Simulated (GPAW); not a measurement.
Runs of GPAW 26.7.0 on SnO. It takes space group P4/nmm (No. 129, tetragonal). Conventional cell: a = 3.814 Å, b = 3.814 Å, c = 4.887 Å, α = 90.00°, β = 90.00°, γ = 90.00°. Sn (site symmetry 4mm) has 4 O at 2.23 Å as nearest neighbours. O (site symmetry -4m2) is surrounded by 4 Sn at 2.23 Å. The cell is a database's computed one.

```tsv
task	level	potentials or basis	cell	k mesh	cutoff (eV)	smearing	band path	band points	response ecut	frequency	extrapolate	grid spacing	mesh quality	gap on the mesh (eV)	pressure (GPa)	relaxed volume (Å³/atom)	largest force (eV/Å)
band structure	PBE	GPAW PAW data sets (gpaw-data 1.2.1), lcao:dzp	as given	4 × 4 × 4	-	fermi-dirac 0.05 eV	GXMGZRAZ,XR,MA	60	-	-	-	0.2 Å	coarse	0.12	-	-	0.79
dielectric tensor	PBE	GPAW PAW data sets (gpaw-data 1.2.1), pw	as given	6 × 6 × 5	600	fermi-dirac 0.001 eV	-	-	80 eV	-	-	-	not flagged	0.15	-	-	-
band structure	r2SCAN	GPAW PAW data sets (gpaw-data 1.2.1), pw	as given	6 × 6 × 5	800	fermi-dirac 0.05 eV	GXMGZRAZ,XR,MA	80	-	-	-	-	not flagged	(b)	-0.6	-	0.10
dielectric tensor	PBE	GPAW PAW data sets (gpaw-data 1.2.1), pw	as given	6 × 6 × 5	550	fermi-dirac 0.001 eV	-	-	80 eV	-	-	-	not flagged	0.15	-	-	-
relaxation of cell and atoms	PBEsol+D4	PAW data sets generated in the run's folder for this functional, pw	relaxed	4 × 4 × 4	800	fermi-dirac 0.05 eV	-	-	-	-	-	-	coarse	(a)	0.0	(c)	0.02
dielectric tensor	RPBE	the program's PAW data sets (release 1.2.1) made for this functional, pw	as given	6 × 6 × 5	550	fermi-dirac 0.001 eV	-	-	80 eV	-	-	-	not flagged	0.14	-	-	-
relaxation of cell and atoms	PBEsol	PAW data sets generated in the run's folder for this functional, pw	relaxed	5 × 5 × 4	800	fermi-dirac 0.05 eV	-	-	-	-	-	-	not flagged	0.29	-0.1	17.07	0.01
```

Alike in all rows: no spin polarisation.

Question: Estimate the missing entries.

Answer: (a) none; (b) 0.28; (c) 15.97.

Caveats: some runs use coarse meshes; spin-orbit coupling is left out, which moves the levels of the heavy elements (some runs); the long-wavelength limit can be off by a per cent or two (some runs); the gap is small at this level, which inflates the dielectric constant (some runs); an odd mesh through Γ misses points on the zone boundary, where band edges often lie (some runs); the real-space grid changes only in steps as the cell moves (some runs); the real-space grid adds noise to forces (some runs); the basis of atomic orbitals isn't converged, which shifts pressures, moduli and gaps (some runs).

A k mesh can miss the band edges, and the runs leave out spin-orbit coupling on Sn.

Not every run made on this cell is shown here.

Run times: 7 timed runs behind this (inputs of 4 atoms) needed 53 s to 43 min of wall time each (median 5.4 min), on one thread of various Arm Neoverse and Intel Xeon processors. Of these: PBE band structure, 53 s; PBEsol cell relaxation, 5.4 min; r2SCAN band structure, 5.9 min; PBEsol+D4 cell relaxation, 11 min. Each time covers all that its run computed. The hosts were shared, so the times are rough.
